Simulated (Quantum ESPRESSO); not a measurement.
# PbF2 (Fluorocronite) (Fm-3m) in Quantum ESPRESSO: notebook, part 2 of 3

Quantum ESPRESSO 7.5. Earlier steps stand in the parts before.

### Step 3. Phonons, LDA

The input, pw.in:

```
&CONTROL
  calculation = 'scf'
  prefix = 'pwscf'
  outdir = './tmp'
  pseudo_dir = './pseudo'
  tprnfor = .true.
  tstress = .true.
  disk_io = 'low'
/
&SYSTEM
  ibrav = 0
  nat = 3
  ntyp = 2
  ecutwfc = 84
  nbnd = 21
  occupations = 'smearing'
  smearing = 'fd'
  degauss = 0.00367493
/
&ELECTRONS
  conv_thr = 6d-10
  electron_maxstep = 120
  mixing_beta = 0.5
/
ATOMIC_SPECIES
Pb   207.2000 Pb.upf
F     18.9984 F.upf
CELL_PARAMETERS angstrom
   0.0000000000    2.9636600000    2.9636600000
   2.9636600000    0.0000000000    2.9636600000
   2.9636600000    2.9636600000    0.0000000000
ATOMIC_POSITIONS crystal
Pb     0.0000000000    0.0000000000    0.0000000000
F      0.7500000000    0.7500000000    0.7500000000
F      0.2500000000    0.2500000000    0.2500000000
K_POINTS automatic
4 4 4 1 1 1
```

The input, relax.in:

```
&CONTROL
  calculation = 'vc-relax'
  prefix = 'pwscf'
  outdir = './tmp'
  pseudo_dir = './pseudo'
  tprnfor = .true.
  tstress = .true.
  disk_io = 'low'
  nstep = 40
  forc_conv_thr = 0.0001
  etot_conv_thr = 1d-06
/
&SYSTEM
  ibrav = 0
  nat = 3
  ntyp = 2
  ecutwfc = 84
  nbnd = 21
  occupations = 'smearing'
  smearing = 'fd'
  degauss = 0.00367493
/
&ELECTRONS
  conv_thr = 6d-10
  electron_maxstep = 120
  mixing_beta = 0.5
/
&IONS
  ion_dynamics = 'bfgs'
/
&CELL
  cell_dynamics = 'bfgs'
  press = 0
  press_conv_thr = 0.2
/
ATOMIC_SPECIES
Pb   207.2000 Pb.upf
F     18.9984 F.upf
CELL_PARAMETERS angstrom
   0.0000000000    2.9636600000    2.9636600000
   2.9636600000    0.0000000000    2.9636600000
   2.9636600000    2.9636600000    0.0000000000
ATOMIC_POSITIONS crystal
Pb     0.0000000000    0.0000000000    0.0000000000
F      0.7500000000    0.7500000000    0.7500000000
F      0.2500000000    0.2500000000    0.2500000000
K_POINTS automatic
4 4 4 1 1 1
```

The input, scf2.in:

```
&CONTROL
  calculation = 'scf'
  prefix = 'pwscf'
  outdir = './tmp'
  pseudo_dir = './pseudo'
  tprnfor = .true.
  tstress = .true.
  disk_io = 'low'
/
&SYSTEM
  ibrav = 0
  nat = 3
  ntyp = 2
  ecutwfc = 84
  nbnd = 21
  occupations = 'fixed'
/
&ELECTRONS
  conv_thr = 1d-13
  electron_maxstep = 120
  mixing_beta = 0.5
  startingpot = 'file'
  startingwfc = 'file'
/
ATOMIC_SPECIES
Pb   207.2000 Pb.upf
F     18.9984 F.upf
CELL_PARAMETERS angstrom
   0.0000000000    2.9055353839    2.9055353839
   2.9055353839    0.0000000000    2.9055353839
   2.9055353839    2.9055353839    0.0000000000
ATOMIC_POSITIONS crystal
Pb     0.0000000000    0.0000000000    0.0000000000
F      0.7500000000    0.7500000000    0.7500000000
F      0.2500000000    0.2500000000    0.2500000000
K_POINTS automatic
4 4 4 1 1 1
```

The input, ph.in:

```
phonons of PbF2
&INPUTPH
  prefix = 'pwscf'
  outdir = './tmp'
  tr2_ph = 1d-18
  fildyn = 'dyn'
  niter_ph = 90
  alpha_mix(1) = 0.7
/
0.5303300859 0.5303300859 0.0000000000
```

Potentials or basis: PseudoDojo 0.4.1 SR LDA standard.

Started as:

```
OMP_NUM_THREADS=1 mpirun -n 4 pw.x -nk 2 -in pw.in > pw.out
OMP_NUM_THREADS=1 mpirun -n 4 pw.x -nk 2 -in relax.in > relax.out
OMP_NUM_THREADS=1 mpirun -n 4 pw.x -nk 2 -in scf2.in > scf2.out
OMP_NUM_THREADS=1 mpirun -n 4 ph.x -nk 2 -in ph.in > ph.out
```

pw.out:

```text
This program is part of the open-source Quantum ESPRESSO suite
     for quantum simulation of materials; please cite
[... 6 lines left out ...]
     using ibrav=0 with symmetry is DISCOURAGED, use correct ibrav instead

     K-points division:     npool     =       2
     Subspace diagonalization in iterative solution of the eigenvalue problem:
     a serial algorithm will be used

     --------------------
     sticks:   dense  smooth     PW     G-vecs:    dense   smooth      PW
     Min         729     729    210                18306    18306    2883
     Max         730     730    211                18307    18307    2886
     Sum        1459    1459    421                36613    36613    5769

     Using Slab Decomposition

     bravais-lattice index     =            0
     lattice parameter (alat)  =       7.9203  a.u.
     unit-cell volume          =     351.3272 (a.u.)^3
     number of atoms/cell      =            3
[... 196 lines left out ...]
     1.2662   1.3173   3.0948   3.2232   3.2415   4.6426   9.3342  12.1159
    12.5295  13.8926  19.3042  20.9065  21.8131

          k = 0.2652 0.2652 0.2652 (  4570 PWs)   bands (ev):
[... 7 lines left out ...]
   -15.5018 -15.4516  -9.3509  -9.3443  -9.3163  -9.2637  -9.2103  -1.4744
     1.4334   1.7482   2.3522   2.9432   3.1822   4.7655  10.2808  11.1347
    12.4667  15.2552  18.8439  20.3161  21.6263

     the Fermi energy is     7.8331 ev

!    total energy              =    -238.99816784 Ry
     estimated scf accuracy    <          1.1E-10 Ry
     smearing contrib. (-TS)   =      -0.00000000 Ry
     internal energy E=F+TS    =    -238.99816784 Ry

     The total energy is F=E-TS. E is the sum of the following terms:
     one-electron contribution =     -78.04690950 Ry
     hartree contribution      =      58.02799819 Ry
     xc contribution           =     -61.03796880 Ry
     ewald contribution        =    -157.94128773 Ry

     convergence has been achieved in  10 iterations

     Forces acting on atoms (cartesian axes, Ry/au):

     atom    1 type  1   force =    -0.00000000    0.00000000    0.00000000
     atom    2 type  2   force =    -0.00000000   -0.00000000   -0.00000000
     atom    3 type  2   force =    -0.00000000    0.00000000    0.00000000

     Total force =     0.000000     Total SCF correction =     0.000000

     Computing stress (Cartesian axis) and pressure

          total   stress  (Ry/bohr**3)                   (kbar)     P=      -45.45
  -0.00030899  -0.00000000  -0.00000000          -45.45       -0.00       -0.00
  -0.00000000  -0.00030899  -0.00000000           -0.00      -45.45       -0.00
  -0.00000000  -0.00000000  -0.00030899           -0.00       -0.00      -45.45

=------------------------------------------------------------------------------=
   JOB DONE.
=------------------------------------------------------------------------------=
```

scf2.out:

```text
This program is part of the open-source Quantum ESPRESSO suite
     for quantum simulation of materials; please cite
[... 6 lines left out ...]
     using ibrav=0 with symmetry is DISCOURAGED, use correct ibrav instead

     K-points division:     npool     =       2
[... 206 lines left out ...]
  -0.00000043   0.00000000   0.00000000           -0.06        0.00        0.00
   0.00000000  -0.00000043   0.00000000            0.00       -0.06        0.00
   0.00000000   0.00000000  -0.00000043            0.00        0.00       -0.06

=------------------------------------------------------------------------------=
   JOB DONE.
=------------------------------------------------------------------------------=
```

Wall time 8.6 min (4 MPI ranks of Intel Xeon 6975P-C (Granite Rapids), shared host); peak memory 0.36 GiB.

What came out:

```yaml
Free_energy: -3251.7806 eV
Relaxed_volume: 16.35 Å³/atom
Relaxed_cell: a = 4.109 Å, b = 4.109 Å, c = 4.109 Å, α = 60.00°, β = 60.00°, γ = 60.00°
Space_group_after_relaxing_to_0.05_Å: Fm-3m (No. 225)
Pressure_after_relaxing: 0.0 GPa
Highest_phonon_frequency_at_the_q_point_run: 327 cm⁻¹
```

The path:
```csv
step,energy change (eV),largest force (eV/Å),pressure (GPa),volume (Å³)
1,0.0000,0.0000,-4.55,52.06
2,-0.0280,0.0000,-2.92,50.86
3,-0.0450,0.0000,-0.08,49.10
4,-0.0450,0.0000,0.01,49.06
```

Final structure:
```cif
data_structure
_symmetry_space_group_name_H-M 'P 1'
_symmetry_Int_Tables_number 1
_cell_length_a 4.1090
_cell_length_b 4.1090
_cell_length_c 4.1090
_cell_angle_alpha 60.000
_cell_angle_beta 60.000
_cell_angle_gamma 60.000
_cell_volume 49.06
loop_
_atom_site_label
_atom_site_type_symbol
_atom_site_fract_x
_atom_site_fract_y
_atom_site_fract_z
_atom_site_occupancy
Pb1 Pb 0.00000 0.00000 0.00000 1
F1 F 0.75000 0.75000 0.75000 1
F2 F 0.25000 0.25000 0.25000 1
```

Phonon frequencies in cm⁻¹ (negative: imaginary):
```tsv
q point	frequencies
(0.375, 0.375, 0.750)	63 92 119 148 157 162 188 195 327
```

Phonon modes at q = (0.375, 0.375, 0.750) in reciprocal lattice units:
```csv
mode,symmetry,cm⁻¹
1,B_1,63
2,A_1,92
3,B_2,119
4,B_2,148
5,B_2,157
6,B_1,162
7,A_1,188
8,A_2,195
9,A_1,327
```

Spin-orbit coupling is left out, which matters for the levels of Pb.

### Step 4. Phonons, LDA

pw.in is that of step 3.

relax.in is that of step 3.

scf2.in: that of step 3 with these lines changed.

```diff
@@ -28,5 +28,5 @@
 CELL_PARAMETERS angstrom
-   0.0000000000    2.9055353839    2.9055353839
-   2.9055353839    0.0000000000    2.9055353839
-   2.9055353839    2.9055353839    0.0000000000
+   0.0000000000    2.9055353986    2.9055353986
+   2.9055353986    0.0000000000    2.9055353986
+   2.9055353986    2.9055353986    0.0000000000
 ATOMIC_POSITIONS crystal
```

ph.in: that of step 3 with these lines changed.

```diff
@@ -9,2 +9,2 @@
 /
-0.5303300859 0.5303300859 0.0000000000
+0.3535533906 0.3535533906 0.3535533906
```

Potentials or basis: PseudoDojo 0.4.1 SR LDA standard.

Started as:

```
OMP_NUM_THREADS=1 mpirun -n 4 pw.x -nk 2 -in pw.in > pw.out
OMP_NUM_THREADS=1 mpirun -n 4 pw.x -nk 2 -in relax.in > relax.out
OMP_NUM_THREADS=1 mpirun -n 4 pw.x -nk 2 -in scf2.in > scf2.out
OMP_NUM_THREADS=1 mpirun -n 4 ph.x -nk 2 -in ph.in > ph.out
```

pw.out:

```text
This program is part of the open-source Quantum ESPRESSO suite
     for quantum simulation of materials; please cite
[... 6 lines left out ...]
     using ibrav=0 with symmetry is DISCOURAGED, use correct ibrav instead

     K-points division:     npool     =       2
     Subspace diagonalization in iterative solution of the eigenvalue problem:
     a serial algorithm will be used

     --------------------
     sticks:   dense  smooth     PW     G-vecs:    dense   smooth      PW
     Min         729     729    210                18306    18306    2883
     Max         730     730    211                18307    18307    2886
     Sum        1459    1459    421                36613    36613    5769

     Using Slab Decomposition

     bravais-lattice index     =            0
     lattice parameter (alat)  =       7.9203  a.u.
     unit-cell volume          =     351.3272 (a.u.)^3
     number of atoms/cell      =            3
[... 196 lines left out ...]
     1.2662   1.3173   3.0948   3.2232   3.2415   4.6426   9.3342  12.1159
    12.5295  13.8926  19.3042  20.9065  21.8131

          k = 0.2652 0.2652 0.2652 (  4570 PWs)   bands (ev):
[... 7 lines left out ...]
   -15.5018 -15.4516  -9.3509  -9.3443  -9.3163  -9.2637  -9.2103  -1.4744
     1.4334   1.7482   2.3522   2.9432   3.1822   4.7655  10.2808  11.1347
    12.4667  15.2552  18.8439  20.3161  21.6263

     the Fermi energy is     7.8331 ev

!    total energy              =    -238.99816784 Ry
     estimated scf accuracy    <          1.1E-10 Ry
     smearing contrib. (-TS)   =      -0.00000000 Ry
     internal energy E=F+TS    =    -238.99816784 Ry

     The total energy is F=E-TS. E is the sum of the following terms:
     one-electron contribution =     -78.04690950 Ry
     hartree contribution      =      58.02799819 Ry
     xc contribution           =     -61.03796880 Ry
     ewald contribution        =    -157.94128773 Ry

     convergence has been achieved in  10 iterations

     Forces acting on atoms (cartesian axes, Ry/au):

     atom    1 type  1   force =    -0.00000000    0.00000000   -0.00000000
     atom    2 type  2   force =    -0.00000000   -0.00000000    0.00000000
     atom    3 type  2   force =    -0.00000000   -0.00000000   -0.00000000

     Total force =     0.000000     Total SCF correction =     0.000000

     Computing stress (Cartesian axis) and pressure

          total   stress  (Ry/bohr**3)                   (kbar)     P=      -45.45
  -0.00030899   0.00000000   0.00000000          -45.45        0.00        0.00
   0.00000000  -0.00030899   0.00000000            0.00      -45.45        0.00
   0.00000000   0.00000000  -0.00030899            0.00        0.00      -45.45

=------------------------------------------------------------------------------=
   JOB DONE.
=------------------------------------------------------------------------------=
```

relax.out:

```text
This program is part of the open-source Quantum ESPRESSO suite
     for quantum simulation of materials; please cite
[... 6 lines left out ...]
     using ibrav=0 with symmetry is DISCOURAGED, use correct ibrav instead

     K-points division:     npool     =       2
[... 1074 lines left out ...]
  -0.00000045   0.00000000  -0.00000000           -0.07        0.00       -0.00
   0.00000000  -0.00000045   0.00000000            0.00       -0.07        0.00
  -0.00000000   0.00000000  -0.00000045           -0.00        0.00       -0.07

=------------------------------------------------------------------------------=
   JOB DONE.
=------------------------------------------------------------------------------=
```

scf2.out:

```text
This program is part of the open-source Quantum ESPRESSO suite
     for quantum simulation of materials; please cite
[... 6 lines left out ...]
     using ibrav=0 with symmetry is DISCOURAGED, use correct ibrav instead

     K-points division:     npool     =       2
[... 206 lines left out ...]
  -0.00000043  -0.00000000  -0.00000000           -0.06       -0.00       -0.00
  -0.00000000  -0.00000043   0.00000000           -0.00       -0.06        0.00
   0.00000000   0.00000000  -0.00000043            0.00        0.00       -0.06

=------------------------------------------------------------------------------=
   JOB DONE.
=------------------------------------------------------------------------------=
```

It took 3.3 min on 4 MPI ranks of Intel Xeon 6975P-C (Granite Rapids), shared host; peak memory 0.36 GiB.

What came out:

```
Free energy                                 : -3251.7806 eV
Relaxed volume                              : 16.35 Å³/atom
Relaxed cell                                : a = 4.109 Å, b = 4.109 Å, c = 4.109 Å, α = 60.00°, β = 60.00°, γ = 60.00°
Space group after relaxing (to 0.05 Å)      : Fm-3m (No. 225)
Pressure after relaxing                     : 0.0 GPa
Highest phonon frequency at the q point run : 306 cm⁻¹
```

Step by step:
| step | energy change (eV) | largest force (eV/Å) | pressure (GPa) | volume (Å³) |
| --- | --- | --- | --- | --- |
| 1 | 0.0000 | 0.0000 | -4.55 | 52.06 |
| 2 | -0.0280 | 0.0000 | -2.92 | 50.86 |
| 3 | -0.0450 | 0.0000 | -0.08 | 49.10 |
| 4 | -0.0450 | 0.0000 | 0.01 | 49.06 |

Final structure:
```xyz
3
Lattice="0.0000 2.9055 2.9055 2.9055 0.0000 2.9055 2.9055 2.9055 0.0000" Properties=species:S:1:pos:R:3 pbc="T T T"
Pb    0.0000    0.0000    0.0000
F     4.3583    4.3583    4.3583
F     1.4528    1.4528    1.4528
```

Levels at points of the mesh, in eV from the valence-band top:
```csv
k point,band 10,band 11,band 12,band 13,band 14,band 15,band 16,band 17,band 18,band 19
"(0.12, 0.12, 0.12)",-2.85,-2.85,-2.33,-2.33,-1.80,6.11,6.84,6.84,11.44,14.66
```

Phonon frequencies in cm⁻¹ (negative: imaginary):
| q point | frequencies |
| --- | --- |
| (0.500, 0.500, 0.500) | 51 51 118 141 141 174 236 236 306 |

Phonon modes at q = (0.500, 0.500, 0.500) in reciprocal lattice units:
```
mode  symmetry  cm⁻¹
   1       E_u    51
   2       E_u    51
   3      A_2u   118
   4       E_u   141
   5       E_u   141
   6      A_2u   174
   7       E_g   236
   8       E_g   236
   9      A_1g   306
```

Spin-orbit coupling is left out, which matters for the levels of Pb.

[end of part 2 of 3]
